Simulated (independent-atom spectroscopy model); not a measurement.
# CaMgC₂O₆: electron backscattering and penetration

Material: CaMgC₂O₆, density 2.86 g/cm³ (from a cell in the Crystallography Open Database). Simulated by single-scattering Monte Carlo in a thick homogeneous target (6000 tracks per energy, so values carry statistical noise): Dirac partial-wave elastic cross sections of free atoms and continuous slowing down by the Joy-Luo formula, without straggling or secondary electrons. Tracks are followed down to 3 % of the beam energy or 100 eV, whichever is larger.

Beam tilt 70° from the normal.

```
beam (keV)  backscatter coefficient  mean exit energy / beam energy  depth holding 99 % of tracks (nm)  median deposition depth (nm)  radius holding 90 % of exits (nm)
        15                     0.45                            0.74                               1500                           370                               1200
        25                     0.43                            0.75                               3700                           910                               2900
        50                     0.44                            0.74                              13000                          3100                               9700
```

Run: 1.5 s of CPU time on 1 thread of Intel(R) Xeon(R) Processor @ 2.60GHz (shared host), peak memory 0.87 GiB.
